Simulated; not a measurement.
# Ta₅N₆ under strain: Electric field gradients

The cell is a structure deposited in the COD, relaxed with PBE at fixed cell and then changed (z compressed by 1 %, ions relaxed).

```cif
data_structure
_symmetry_space_group_name_H-M 'P 1'
_symmetry_Int_Tables_number 1
_cell_length_a 5.1760
_cell_length_b 5.1760
_cell_length_c 10.2495
_cell_angle_alpha 90.000
_cell_angle_beta 90.000
_cell_angle_gamma 120.000
_cell_volume 237.80
loop_
_atom_site_label
_atom_site_type_symbol
_atom_site_fract_x
_atom_site_fract_y
_atom_site_fract_z
_atom_site_occupancy
Ta1 Ta 0.33333 0.66667 0.00000 1
Ta2 Ta 0.66667 0.33333 0.50000 1
Ta3 Ta 0.66667 0.33333 0.00000 1
Ta4 Ta 0.33333 0.66667 0.50000 1
Ta5 Ta 0.32475 0.00000 0.25000 1
Ta6 Ta 0.32475 0.32475 0.75000 1
Ta7 Ta 0.00000 0.32475 0.25000 1
Ta8 Ta 0.67525 0.00000 0.75000 1
Ta9 Ta 0.67525 0.67525 0.25000 1
Ta10 Ta 0.00000 0.67525 0.75000 1
N11 N 0.33681 0.00000 0.62112 1
N12 N 0.33681 0.33681 0.12112 1
N13 N 0.00000 0.33681 0.62112 1
N14 N 0.66319 0.00000 0.12112 1
N15 N 0.66319 0.66319 0.62112 1
N16 N 0.00000 0.66319 0.12112 1
N17 N 0.00000 0.66319 0.37888 1
N18 N 0.66319 0.66319 0.87888 1
N19 N 0.66319 0.00000 0.37888 1
N20 N 0.00000 0.33681 0.87888 1
N21 N 0.33681 0.33681 0.37888 1
N22 N 0.33681 0.00000 0.87888 1
```

Atom numbers follow the list; atoms alike are taken as one site, whose name carries the number of the first.

The numbers come from a DFT calculation (PBE, plane waves and PAW, scalar-relativistic, 420 eV cutoff, Γ-centred 8×8×4 k-points, Fermi–Dirac smearing 0.05 eV).

V_zz is the principal component of the electric field gradient with the largest magnitude, η = (V_xx − V_yy)/V_zz and C_Q = eQV_zz/h.

Ta-181: I = 7/2, Q = 3170 mb; ¹⁴N: I = 1, Q = 20.44 mb. Q values from Pyykkö, Mol. Phys. 116, 1328 (2018).

```csv
site,atoms (order as listed),first shell,V_zz (10²¹ V/m²),η,C_Q (MHz)
Ta1,"1, 2, 3, 4",6 N at 2.12 Å,0.51,0.00,39.2
Ta5,"5, 6, 7, 8, 9, 10",6 N at 2.16–2.19 Å,-8.56,0.17,-656
N,"11, 12, 13, 14, 15, 16, …",5 Ta at 2.12–2.19 Å,-0.84,0.88,-0.413
```

An axis of threefold or higher order runs through Ta1, so V_zz lies along it and η is zero.

The run finds no gap above 0.1 eV (a metal, or nearly one), so the gradients can move by 10 % or more with the k-mesh. Without spin–orbit coupling the gradients at and beside Ta can be off by some per cent, at some sites by more. With these PAW files V_zz is typically within 2 to 3 % of all-electron values, but misses above 10 % occur on Ta. At this changed cell the PBE pressure is 10 GPa.

The relaxation (3 steps) took 14 s of wall time (51 s of CPU time) and 1.4 GiB at its peak, on 4 threads of AMD EPYC 9R45 (Zen 5) (x86_64; 16 cores open to the job, memory cap 8.0 GiB, no GPU), a shared host with a load of 0.3 a core.
